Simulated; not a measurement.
**Notes on Cu2HgGeS4**

```
S Ge Hg Cu
1.0
    -2.71703    2.71703    5.22000
     2.71703   -2.71703    5.22000
     2.71703    2.71703   -5.22000
S Ge Hg Cu
4 1 1 2
Direct
  0.40000 0.40000 0.53580
  0.60000 0.13580 0.00000
  0.86420 0.86420 0.46420
  0.13580 0.60000 0.00000
  0.50000 0.50000 0.00000
  0.00000 0.00000 0.00000
  0.75000 0.25000 0.50000
  0.25000 0.75000 0.50000
```

The numbers come from plane-wave PAW DFT: r2SCAN, no spin polarisation, 500 eV, 7×7×7 Γ-centred k points, fermi-dirac occupations (width 0.1 eV). Nothing was relaxed.

(1) Describe some of the short contacts.

(2) Metal or insulator? Give the gap.

(3) What is the formation energy?

(4) What does the stress say?

(5) What is the character of the valence top and the conduction bottom?

Origin: a database entry at a rescaled volume. Caveats: no spin-orbit coupling, which can shift this gap by tenths of an eV.

Answers

(1) S–Ge at 2.25 Å: least valence density 0.67 e/Å³ and ELF 0.63 there. S–Cu at 2.29 Å: least valence density 0.51 e/Å³ and ELF 0.21 there. S–Hg at 2.48 Å: least valence density 0.52 e/Å³ and ELF 0.31 there. Both are smooth PAW fields, read partly inside the augmentation spheres.

(2) The gap is 0.44 eV, direct at the points sampled.

(3) -0.36 eV an atom against the elements' usual phases (free molecules for gases, crystals otherwise, with no correction for O₂ or N₂), so it is bound against them; other compounds may still compete. Relaxing would lower it.

(4) The pressure is 2.8 GPa (compression positive), so with the atoms held at these fractions the cell would first expand.

(5) Within 0.7 eV of the edges, the states project mainly on Cu d (51 %) and S p (42 %) below the gap and on S p (33 %), Hg s (17 %) and Ge s (16 %) above it.

Timing: the run behind this (8 atoms in its input) took 2.4 min of wall time on one thread of AMD EPYC 9R14 (Zen 4). Command: `dft run input.yaml --threads 1 --pin off --max-ram 2560MiB --backend cpu --events-out ev --progress --plain --runs-dir out`. The host was shared with other jobs. The program was a development build.
